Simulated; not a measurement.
The system is AgPd.

```
Ag Pd
1.0
     2.81408    0.00000    0.00000
    -1.40704    2.43707    0.00000
     0.00000    0.00000    4.67899
Ag Pd
1 1
Direct
  0.00000 0.00000 0.50000
  0.66667 0.33333 0.00000
```

The cell comes from a database or a generator and needn't be the stable form of this composition.

Base run:

| Property | Result |
| --- | --- |
| Program | unnamed code |
| Functional | PBE |
| Potentials or basis | all-electron LAPW, scalar-relativistic |
| Cutoff | 255 eV (chosen from the basis error) |
| Basis error allowed | 0.001 eV/atom |
| k mesh | 11 × 11 × 6 |
| Occupations | fermi-dirac, width 0.05 eV |
| Spin | no spin polarisation |

Its results: pressure 3.3 GPa.

Task: The run is repeated on the same cell with these changes: functional from PBE to PBEsol. What comes out?

Result: Pressure -5.0 GPa.

PBEsol binds more tightly than PBE, so the same cell stands under less pressure.

Wall-clock times with 2 atoms in the input: PBEsol band structure, 45 s; PBE band structure, 45 s. They ran on one thread of Intel Xeon at 2.7 GHz. Each time covers all that its run computed. The hosts were shared, so the times are rough. The program was a development build.
